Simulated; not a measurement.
# TiRu: response to strain

TiRu is deformed so: equal xy, yz and zx engineering shear strains of +1 %. What stress and forces result, by LAPW, PAW and all-electron datasets made for the crystal?

Method: DFT PBEsol, scalar-relativistic.

## (1) The starting structure

Symmetry: Pm-3m, No. 221, cubic system. The conventional cell has a = 3.070 Å, b = 3.070 Å, c = 3.070 Å, α = 90.00°, β = 90.00°, γ = 90.00°. Around Ti (site symmetry m-3m) lie 8 Ru at 2.66 Å. Ru (site symmetry m-3m) has 8 Ti at 2.66 Å as nearest neighbours.

Structure file:

```cif
data_structure
_symmetry_space_group_name_H-M 'Pm-3m'
_symmetry_Int_Tables_number 221
_cell_length_a 3.0696
_cell_length_b 3.0696
_cell_length_c 3.0696
_cell_angle_alpha 90.000
_cell_angle_beta 90.000
_cell_angle_gamma 90.000
_cell_volume 28.92
loop_
_atom_site_label
_atom_site_type_symbol
_atom_site_symmetry_multiplicity
_atom_site_Wyckoff_symbol
_atom_site_fract_x
_atom_site_fract_y
_atom_site_fract_z
_atom_site_occupancy
Ti1 Ti 1 a 0.00000 0.00000 0.00000 1
Ru1 Ru 1 b 0.50000 0.50000 0.50000 1
```

The file gives the conventional cell by its symmetry; the runs use the cell typed in the input.

Atoms are numbered in the order of the input: Ti1, Ru2.

## (2) The deformed structure

Space group Pm-3m before, R-3m after.

## (3) Full-potential LAPW

input.yaml reads:

```yaml
crystal:
  lattice:
    - [3.06957001, 0.01534785, 0.01534785]
    - [0.01534785, 3.06957001, 0.01534785]
    - [0.01534785, 0.01534785, 3.06957001]
  atoms:
    - { symbol: Ti, position: [0.0, 0.0, 0.0] }
    - { symbol: Ru, position: [0.5, 0.5, 0.5] }
kpoints:
  mp_grid: { grid: [11, 11, 11] }
scf:
  occupations: { method: fermi_dirac, width: 0.05 }
hamiltonian:
  xc: pbesol
  pseudopotentials: { kind: all_electron, lapw: { basis_error: 0.00025 } }
output:
  forces: true
  stress: true
  eigenvalues: true
```

What it wrote, cut to the lines that bear on the results:

```text
LAPW: plane waves up to 9.053 Å⁻¹, error target 2.5e-4 eV per atom; small_component_spin mean_spin; Ti in spheres of 1.305 Å, 18 of its electrons in bands, Dirac shells []; Ru in spheres of 1.345 Å, 32 of its electrons in bands, Dirac shells []
[...]
Pseudopotentials: kind: all_electron
Pseudopotential: Ti, LAPW, valence charge 18, Koelling and Harmon's equation, gaussian nucleus
Pseudopotential: Ru, LAPW, valence charge 32, Koelling and Harmon's equation, gaussian nucleus
Functional definition: PBEsol
[...]
Crystal: 2 atoms, lattice volume = 28.920 Å³
Basis set: ecut = 312.27700583674243 eV, 365 PW (Γ), exchange–correlation at level 2
Bands: 30, of which v1, the nominal top of the filled ones, is band 25 counted from 1 (24 counted from 0)
Symmetry: 12 space group operations
Space group: R-3m (ITA 166), of the structure as read, at distance tolerance 3.1e-5 Å
k-points: 146 of 1331
[...]
SCF iter   1: F=—  HF=-146443.413759 eV  |F-HF|=—  |Δ(HF+E_count)|=         —  Δρ=6.81e-2  dr2=1.59e0  ethr=3.18e-3  ⟨swp⟩=2.0  Hψ=27108  notcnv=0
[...]
the basis was enlarged: its passes take 1.2 MiB over the memory plan, 1 of 1 planned eigensolver slots
[...]
SCF iter  11: F=-146442.087307 eV  HF=-146442.087307 eV  |F-HF|=3.01e-8  |Δ(HF+E_count)|=   1.88e-8  Δρ=9.20e-6  dr2=3.52e-8  ethr=3.08e-10  ⟨swp⟩=2.0  Hψ=13159  notcnv=0
[...]
SCF converged after 11 iterations
Free energy (F): -146442.087307 eV
[...]
E sigma→0 (E₀):  -146442.084352 eV
Entropy (-TS):   -0.005910 eV (-2.955 meV/atom)
Fermi energy:    20.381464 eV
[...]
--- Forces (eV/Å), atoms counted from 1 ---
  atom   1  Ti    -0.00000000    -0.00000000    -0.00000000
  atom   2  Ru     0.00000000     0.00000000    -0.00000000
[...]
--- Stress (GPa, compression-positive) ---
       -5.125778      -0.827897      -0.827897
       -0.827897      -5.125778      -0.827897
       -0.827897      -0.827897      -5.125778
  P = ⅓ Tr σ = -5.1258 GPa (-51.258 kbar)
--- Band table (eV; the first three rows and the last of 146) ---
[...]
```

It took 59 s on 1 thread, shared host.

In short: pressure -5.13 GPa; no gap.

## (4) PAW on the default files

Edit input.yaml of step 3 so:

```diff
@@ -14,3 +14,3 @@
   xc: pbesol
-  pseudopotentials: { kind: all_electron, lapw: { basis_error: 0.00025 } }
+  pseudopotentials: { kind: paw }
 output:
@@ -19 +19,2 @@
   eigenvalues: true
+  efg: { contact_densities: true }
```

What it wrote, cut to the lines that bear on the results:

```text
Ru: output.efg is read without spin–orbit coupling, which moves field gradients at and beside such atoms by some per cent and up to a factor of two; PAW files take it under magnetization.noncollinear and magnetization.spin_orbit
[...]
Pseudopotentials: kind: paw
Pseudopotential: Ti, paw, valence charge 12, recommended cutoff 420 eV (normal)
Pseudopotential: Ru, paw, valence charge 16, recommended cutoff 420 eV (normal)
[... 1 set-up line as earlier in the session ...]
[...]
Crystal: 2 atoms, lattice volume = 28.920 Å³
Basis set: ecut = 420 eV, 587 PW (Γ), exchange–correlation on 48×48×48 points (8 copies of the dense FFT grid, shifted against one another)
Bands: 18, of which v1, the nominal top of the filled ones, is band 14 counted from 1 (13 counted from 0)
[... 2 set-up lines as earlier in the session ...]
k-points: 146 of 1331
[...]
  atom   1  Ti     0.00000000    -0.00000000    -0.00000000
  atom   2  Ru     0.00000000     0.00000000     0.00000000
[...]
--- Stress (GPa, compression-positive) ---
       -5.093297      -0.828170      -0.828170
       -0.828170      -5.093297      -0.828170
       -0.828170      -0.828170      -5.093297
  P = ⅓ Tr σ = -5.0933 GPa (-50.933 kbar)
--- PAW observables at the nuclei: V_zz in 10²¹ V/m², potentials from the cell's mean, atoms counted from 1 ---
  atom   1  Ti V_zz =    +0.101534   η = 0.0000   by run symmetry: allowed
            electrostatic potential = -2537.550300 V   contact ρ = 56646.395027 e/Å³
  atom   2  Ru V_zz =    -0.723256   η = 0.0000   by run symmetry: allowed
            electrostatic potential = -6800.319935 V   contact ρ = 718382.092980 e/Å³
--- Band table (eV; the first three rows and the last of 146) ---
  k-point 0: bands = ["-53.4949", "-37.7778", "-23.4718", "-23.4718", "-23.4528", "-14.0150", "-14.0150", "-14.0128", "11.8716", "14.1578", "14.1578", "17.5612", "17.5612", "17.7348", "20.6223", "20.6223", "22.2495", "22.4159"]
[...]
```

It took 6.4 s on 1 thread, shared host.

Read from it: pressure -5.09 GPa; no gap; Vzz Ti1 0.10 (η = 0.00), Ru2 -0.72 (η = 0.00) (10²¹ V/m²).

## (5) Datasets made for this crystal

Edit input.yaml of step 4 so:

```diff
@@ -14,3 +14,3 @@
   xc: pbesol
-  pseudopotentials: { kind: paw }
+  pseudopotentials: { kind: all_electron, datasets: crystal }
 output:
```

What it wrote, cut to the lines that bear on the results:

```text
[...]
band count auto-derived: 13 (N_el = 12.0; filled up to band 6; 10 by the electrons, moments and atoms)
Ru: output.efg is read without spin–orbit coupling, which moves field gradients at and beside such atoms by some per cent and up to a factor of two; PAW files take it under magnetization.noncollinear and magnetization.spin_orbit
[...]
[... 1 set-up line as earlier in the session ...]
Pseudopotential: Ti, paw, valence charge 12, recommended cutoff 320 eV (normal), Koelling and Harmon's equation, gaussian nucleus
Pseudopotential: Ru, paw, valence charge 16, recommended cutoff 320 eV (normal), Koelling and Harmon's equation, gaussian nucleus
[... 1 set-up line as earlier in the session ...]
[...]
Crystal: 2 atoms, lattice volume = 28.920 Å³
Basis set: ecut = 320 eV, 377 PW (Γ), exchange–correlation on 36×36×36 points (8 copies of the dense FFT grid, shifted against one another)
[...]
  atom   1  Ti    -0.00000000    -0.00000000    -0.00000000
  atom   2  Ru     0.00000000     0.00000000    -0.00000000
[...]
--- Stress (GPa, compression-positive) ---
       -5.124181      -0.828027      -0.828027
       -0.828027      -5.124181      -0.828027
       -0.828027      -0.828027      -5.124181
  P = ⅓ Tr σ = -5.1242 GPa (-51.242 kbar)
  It holds what live shells' own plane waves past their cutoff add
--- PAW observables at the nuclei: V_zz in 10²¹ V/m², potentials from the cell's mean, atoms counted from 1 ---
  atom   1  Ti V_zz =    +0.108066   η = 0.0000   by run symmetry: allowed
            electrostatic potential = -2536.047948 V   contact ρ = 56693.341905 e/Å³
  atom   2  Ru V_zz =    -0.726669   η = 0.0000   by run symmetry: allowed
            electrostatic potential = -6798.636354 V   contact ρ = 718410.583518 e/Å³
--- Band table (eV; the first three rows and the last of 146) ---
  k-point 0: bands = ["13.1731", "15.4598", "15.4598", "18.8646", "18.8646", "19.0381", "21.9269", "21.9269", "23.5528", "23.7193", "23.7193"]
[...]
```

Wall time 17 s (1 thread, shared host).

Result: pressure -5.12 GPa; no gap; Vzz Ti1 0.11 (η = 0.00), Ru2 -0.73 (η = 0.00) (10²¹ V/m²).

## (6) Side by side

Stress (GPa, compression positive):

| method | xx | yy | zz | yz | xz | xy |
| --- | --- | --- | --- | --- | --- | --- |
| LAPW | -5.13 | -5.13 | -5.13 | -0.83 | -0.83 | -0.83 |
| PAW | -5.09 | -5.09 | -5.09 | -0.83 | -0.83 | -0.83 |
| crystal datasets | -5.12 | -5.12 | -5.12 | -0.83 | -0.83 | -0.83 |

```
          method  pressure (GPa)  Vzz Ti1 (10²¹ V/m²)  Vzz Ru2 (10²¹ V/m²)  SCF cycles, all passes   time
            LAPW           -5.13                    –                    –                      11   59 s
             PAW           -5.09                 0.10                -0.72                       6  6.4 s
crystal datasets           -5.12                 0.11                -0.73                      12   17 s
```

## (7) Results

| quantity | value |
| --- | --- |
| pressure | LAPW -5.13, PAW -5.09, crystal datasets -5.12 GPa |
| largest shear or deviatoric stress (LAPW) | 0.83 GPa |

The largest part of the stress beyond the pressure is 0.83 GPa in size; the atoms are carried along and not relaxed. No run of the undeformed cell stands beside it, so the pressure holds what the given cell had before the change. PAW: stress within 0.03 GPa of LAPW. Crystal datasets: stress within 0.01 GPa of LAPW.
